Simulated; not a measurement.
Level of theory: DFT PBE, scalar-relativistic, plane waves, PAW. All cells share a 420 eV cutoff and Γ-centred k meshes spaced at most about 0.3 Å⁻¹ (2π included). No spin polarisation.

These are static total energies at zero pressure.

Compare these two cells of ZrO₂, each relaxed at this level.

A.

```
CELL_PARAMETERS angstrom
5.13063 0.00000 0.00000
0.00000 10.14719 0.00000
0.00000 0.00000 5.29741
ATOMIC_POSITIONS crystal
Zr 0.75192 0.38433 0.96507
Zr 0.24808 0.88433 0.53493
Zr 0.74808 0.61567 0.46507
Zr 0.25192 0.11567 0.03493
Zr 0.24808 0.61567 0.03493
Zr 0.75192 0.11567 0.46507
Zr 0.25192 0.38433 0.53493
Zr 0.74808 0.88433 0.96507
O 0.62454 0.28876 0.62716
O 0.37546 0.78876 0.87284
O 0.87546 0.71124 0.12715
O 0.12454 0.21124 0.37284
O 0.37546 0.71124 0.37284
O 0.62454 0.21124 0.12715
O 0.12454 0.28876 0.87284
O 0.87546 0.78876 0.62716
O 0.99766 0.47808 0.26120
O 0.00234 0.97808 0.23880
O 0.50234 0.52192 0.76120
O 0.49766 0.02192 0.73880
O 0.00234 0.52192 0.73880
O 0.99766 0.02192 0.76120
O 0.49766 0.47808 0.23880
O 0.50234 0.97808 0.26120
```

B.

```
CELL_PARAMETERS angstrom
5.18975 0.00000 0.00000
0.00000 5.24190 0.00000
-0.90446 0.00000 5.30160
ATOMIC_POSITIONS crystal
Zr 0.27577 0.04378 0.21002
Zr 0.72423 0.54378 0.28998
Zr 0.72423 0.95622 0.78998
Zr 0.27577 0.45622 0.71002
O 0.45096 0.75672 0.47555
O 0.54904 0.25672 0.02445
O 0.54904 0.24327 0.52445
O 0.45096 0.74328 0.97555
O 0.06498 0.32632 0.35004
O 0.93502 0.82632 0.14996
O 0.93502 0.67368 0.64996
O 0.06498 0.17368 0.85004
```

Question: Which form is favoured at zero pressure, and by what margin per atom?

Answer: B is lower, by 23 meV/atom. A has space group Pbca (No. 61), 11.5 Å³/atom and a gap of 3.72 eV on its mesh; B has space group P2_1/c (No. 14), 12.0 Å³/atom and a gap of 3.65 eV. Counting O atoms around Zr (those within 1.25 times the shortest such distance or 1.15 times the sum of covalent radii), A and B both have Zr 7. The lower one is the more open, so pressure narrows the difference. Origin: A, reached from a Materials Project cell; B, reached from a cell as deposited in COD, among other starts.

Kohn–Sham gaps at this level usually fall short of measured ones.
